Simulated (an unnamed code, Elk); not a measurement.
## Density of states of ScS

```xyz
2
Lattice="0.0000 2.5830 2.5830 2.5830 0.0000 2.5830 2.5830 2.5830 0.0000" Properties=species:S:1:pos:R:3 pbc="T T T"
Sc    2.5830    2.5830    2.5830
S     0.0000    0.0000    0.0000
```

The cell is COD entry 1539525, as deposited and not checked against the literature; nothing was relaxed.

Spin polarisation is left out, and whether a magnetic state lies lower isn't shown here.

These are results of DFT, PBE, all-electron APW+lo, Dirac cores, scalar-relativistic bands (Elk 11.2.3 with local patches), not measurements.

The runs use a Γ-centred 8×8×8 k mesh, Fermi–Dirac smearing of 0.0272 eV, R·Kmax = 8 on the mean sphere radius, lmax = 10, no spin polarisation; Elk's stock basis has no local orbital for empty d or f shells, so empty levels can lie too high; the unnamed code's LAPW agrees with Elk's plain run of this crystal in finding no gap (where the two part, Elk's levels and gaps are left out).

(1) Which of the resolved shells contributes most within 0.3 eV of the Fermi level?

(2) Tabulate the density of states.

Results:

(1) Sc d, with 54 % of all states there; S p follows with 6 %.

(2) States per eV and cell, averaged over 0.6 eV, from -7.8 to 5.9 eV, with energies (bin centres) from the Fermi level; empty bins are left out. The partial columns, the largest 5 alone, are parts inside the muffin-tin spheres by angular momentum, or the part between the spheres (interstitial), summed over atoms of an element.
```json
{"E (eV)": "-7.6", "total": "0.05", "Sc d": "0.00", "interstitial": "0.03", "S p": "0.02", "S d": "0.00", "Sc p": "0.00"}
{"E (eV)": "-7.1", "total": "0.74", "Sc d": "0.03", "interstitial": "0.35", "S p": "0.30", "S d": "0.00", "Sc p": "0.01"}
{"E (eV)": "-6.5", "total": "1.93", "Sc d": "0.09", "interstitial": "0.88", "S p": "0.82", "S d": "0.00", "Sc p": "0.06"}
{"E (eV)": "-5.9", "total": "0.84", "Sc d": "0.05", "interstitial": "0.36", "S p": "0.38", "S d": "0.00", "Sc p": "0.03"}
{"E (eV)": "-5.3", "total": "2.22", "Sc d": "0.21", "interstitial": "0.84", "S p": "1.08", "S d": "0.01", "Sc p": "0.06"}
{"E (eV)": "-4.8", "total": "3.23", "Sc d": "0.36", "interstitial": "1.10", "S p": "1.68", "S d": "0.01", "Sc p": "0.06"}
{"E (eV)": "-4.2", "total": "1.08", "Sc d": "0.10", "interstitial": "0.36", "S p": "0.59", "S d": "0.00", "Sc p": "0.02"}
{"E (eV)": "-3.6", "total": "0.26", "Sc d": "0.02", "interstitial": "0.08", "S p": "0.15", "S d": "0.00", "Sc p": "0.00"}
{"E (eV)": "-3.0", "total": "0.02", "Sc d": "0.00", "interstitial": "0.01", "S p": "0.01", "S d": "0.00", "Sc p": "0.00"}
{"E (eV)": "-1.9", "total": "0.07", "Sc d": "0.03", "interstitial": "0.03", "S p": "0.00", "S d": "0.00", "Sc p": "0.00"}
{"E (eV)": "-1.3", "total": "0.29", "Sc d": "0.13", "interstitial": "0.13", "S p": "0.02", "S d": "0.02", "Sc p": "0.00"}
{"E (eV)": "-0.7", "total": "0.56", "Sc d": "0.27", "interstitial": "0.22", "S p": "0.03", "S d": "0.03", "Sc p": "0.00"}
{"E (eV)": "-0.1", "total": "1.00", "Sc d": "0.53", "interstitial": "0.36", "S p": "0.06", "S d": "0.04", "Sc p": "0.00"}
{"E (eV)": "0.5", "total": "1.57", "Sc d": "0.91", "interstitial": "0.49", "S p": "0.09", "S d": "0.06", "Sc p": "0.00"}
{"E (eV)": "1.0", "total": "2.08", "Sc d": "1.39", "interstitial": "0.51", "S p": "0.07", "S d": "0.07", "Sc p": "0.01"}
{"E (eV)": "1.6", "total": "3.63", "Sc d": "2.64", "interstitial": "0.70", "S p": "0.13", "S d": "0.08", "Sc p": "0.01"}
{"E (eV)": "2.2", "total": "3.77", "Sc d": "2.82", "interstitial": "0.62", "S p": "0.16", "S d": "0.07", "Sc p": "0.02"}
{"E (eV)": "2.8", "total": "2.13", "Sc d": "1.42", "interstitial": "0.40", "S p": "0.10", "S d": "0.06", "Sc p": "0.03"}
{"E (eV)": "3.3", "total": "1.57", "Sc d": "0.94", "interstitial": "0.34", "S p": "0.11", "S d": "0.05", "Sc p": "0.04"}
{"E (eV)": "3.9", "total": "0.76", "Sc d": "0.36", "interstitial": "0.21", "S p": "0.08", "S d": "0.03", "Sc p": "0.02"}
{"E (eV)": "4.5", "total": "0.70", "Sc d": "0.20", "interstitial": "0.26", "S p": "0.09", "S d": "0.03", "Sc p": "0.03"}
{"E (eV)": "5.1", "total": "1.44", "Sc d": "0.32", "interstitial": "0.64", "S p": "0.15", "S d": "0.10", "Sc p": "0.08"}
{"E (eV)": "5.7", "total": "0.98", "Sc d": "0.18", "interstitial": "0.45", "S p": "0.10", "S d": "0.07", "Sc p": "0.06"}
```

Wall time with 2 atoms in the input: unnamed code, 19 s, on one thread (processor not recorded). Time covers all that its run computed. The unnamed code was a development build.
